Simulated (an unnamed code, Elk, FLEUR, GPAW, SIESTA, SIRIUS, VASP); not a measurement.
InAs: 7 runs at one level of theory

```
In As
1.0
     0.00000    3.01800    3.01800
     3.01800    0.00000    3.01800
     3.01800    3.01800    0.00000
In As
1 1
Direct
  0.00000 0.00000 0.00000
  0.75000 0.75000 0.75000
```

Alike in all runs: task equation of state; functional PBEsol; k mesh 8 × 8 × 8; occupations fermi-dirac, width 0.05 eV; no spin polarisation; no spin-orbit coupling.

```csv
program and potentials,plane-wave cutoff (eV),notes,equilibrium volume (Å³/atom),bulk modulus (GPa)
"GPAW, PAW data sets generated for this functional",600,-,28.12,56.4
"FLEUR, all-electron, FLAPW",-,-,28.21,56.0
"SIRIUS, PseudoDojo 0.4.1 PBEsol standard (scalar relativistic)",1152,-,28.25,55.7
"Elk, all-electron APW+lo, large basis",-,-,28.21,55.8
"unnamed code, all-electron LAPW, scalar-relativistic",-,-,28.20,55.8
"VASP, PBE PAW files As, In_d, 520 eV",520,potentials made for PBE,28.26,55.6
"SIESTA, files PseudoDojo sr-pbesol-0.4.1-standard, DZP (energy shift 0.003 Ry; two zetas on semicore shells)",-,atomic basis,28.28,56.1
```

The equilibrium volume spans 28.12 (GPAW, PAW data sets generated for this functional) to 28.28 Å³/atom (SIESTA, files PseudoDojo sr-pbesol-0.4.1-standard, DZP (energy shift 0.003 Ry; two zetas on semicore shells)), with all-electron results at 28.20 to 28.21. The bulk modulus spans 55.6 (VASP, PBE PAW files As, In_d, 520 eV) to 56.4 GPa (GPAW, PAW data sets generated for this functional), with all-electron results at 55.8 to 56.0. Rows in atomic bases carry the error of their basis and grid, which can be large.

The functional is the same throughout but for its coding, so the spread measures potentials, basis and numerics; runs on potential files found faulty are left out.

The three all-electron codes agree on the volume to within the last digit or so, which fixes the PBEsol equation of state of InAs well. The potential-based runs scatter more widely, with GPAW below the all-electron values and SIRIUS, VASP and SIESTA above them. A larger volume mostly goes with a softer lattice, as expected when polar covalent sp³ bonds lengthen and bonding charge thins out. SIESTA breaks this pattern, pairing the largest volume with 56.1 GPa, and FLEUR is slightly stiffer than the unnamed code despite its marginally larger volume. The remaining offsets probably reflect how each potential represents the In 4d shell and its overlap with the valence charge. VASP and SIRIUS nearly coincide, so no distinct penalty from potentials built for another functional is visible, though errors may cancel. The common result is still somewhat larger and softer than experiment, which suggests slight residual underbinding in PBEsol; agreement between codes cannot remove that error.

Wall-clock times with 2 atoms in the input: PBEsol equation of state in the unnamed code, 5 min on one thread. The hosts were shared, and the unnamed code was a development build.
